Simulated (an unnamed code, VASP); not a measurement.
# TiS, level by level in two programs

```
Ti S
1.0
     3.26717    0.00000    0.00000
    -1.63359    2.82945    0.00000
     0.00000    0.00000    3.21706
Ti S
1 1
Direct
  0.66667 0.33333 0.00000
  0.00000 0.00000 0.50000
```

The cell comes from a database or a generator and needn't be the stable form of this composition.

Single points on this cell with VASP 6.6.1 and the unnamed code. Each row is one pair of runs. Alike in all rows: spin: off.

| level | k mesh | smearing | VASP's potentials, cutoff | unnamed code's potentials, cutoff | gap on the k mesh at the Fermi level (eV), VASP | gap on the k mesh at the Fermi level (eV), the unnamed code | pressure (GPa), VASP | pressure (GPa), the unnamed code | largest component of the traceless stress (GPa), VASP | largest component of the traceless stress (GPa), the unnamed code |
| --- | --- | --- | --- | --- | --- | --- | --- | --- | --- | --- |
| PBE | 9 × 9 × 8 | fermi-dirac, width 0.05 eV | VASP PAW PBE potentials, release 64 (Ti_sv, S), 520 eV | unnamed-code PAW, 420 eV | none | none | 0.3 | 0.2 | 0.10 | 0.15 |
| PBEsol | 9 × 9 × 8 | gaussian, width 0.02 eV | VASP PAW PBE potentials, release 64 (Ti_sv_GW, S_GW), 550 eV | unnamed-code PAW, 420 eV | none | none | -6.2 | -5.5 | 0.55 | 0.57 |
| LDA | 9 × 9 × 8 | gaussian, width 0.1 eV | VASP PAW LDA potentials, release 64 (Ti_sv, S), 520 eV | unnamed-code PAW, 420 eV | none | none | -9.0 | -9.2 | 1.15 | 1.25 |
| r2SCAN50 | 5 × 5 × 4 | gaussian, width 0.05 eV | VASP PAW PBE potentials, release 64 (Ti_sv_GW, S_GW), 550 eV | unnamed-code PAW, 500 eV | none | none | -8.7 | -7.0 | 0.44 | 0.09 |
| PBEsol | 9 × 9 × 8 | gaussian, width 0.1 eV | VASP PAW PBE potentials, release 54 (Ti_sv, S), 520 eV | unnamed-code PAW, 420 eV | none | none | -5.2 | -5.5 | 0.53 | 0.61 |

Pressure (GPa): the two programs differ by at most 1.63; largest component of the traceless stress (GPa): the two programs differ by at most 0.348.

A gap of «none» marks a metal or a gap that the smearing closes.

Caveats: the k mesh is coarse (spacing up to 0.49 Å⁻¹), so the values aren't converged, least of all with exact exchange (some rows); the PAW data sets were made with another functional, which shifts forces and pressure a little (VASP); the PAW data sets come from PBE, with cores solved anew for the run's functional, which leaves a small shift of forces and pressure (unnamed code); the thresholds are loose for stress (unnamed code).

Wall times: LDA single point in the unnamed code, 1.8 s on one thread; PBEsol single point in the unnamed code (2 runs), 1.9 to 2.1 s each on one thread. Between them, the runs used 1 to 2 threads of various Arm Neoverse and Intel Xeon processors. Each time covers all that its run computed. The hosts were shared, so the times are rough. The unnamed code was a development build.
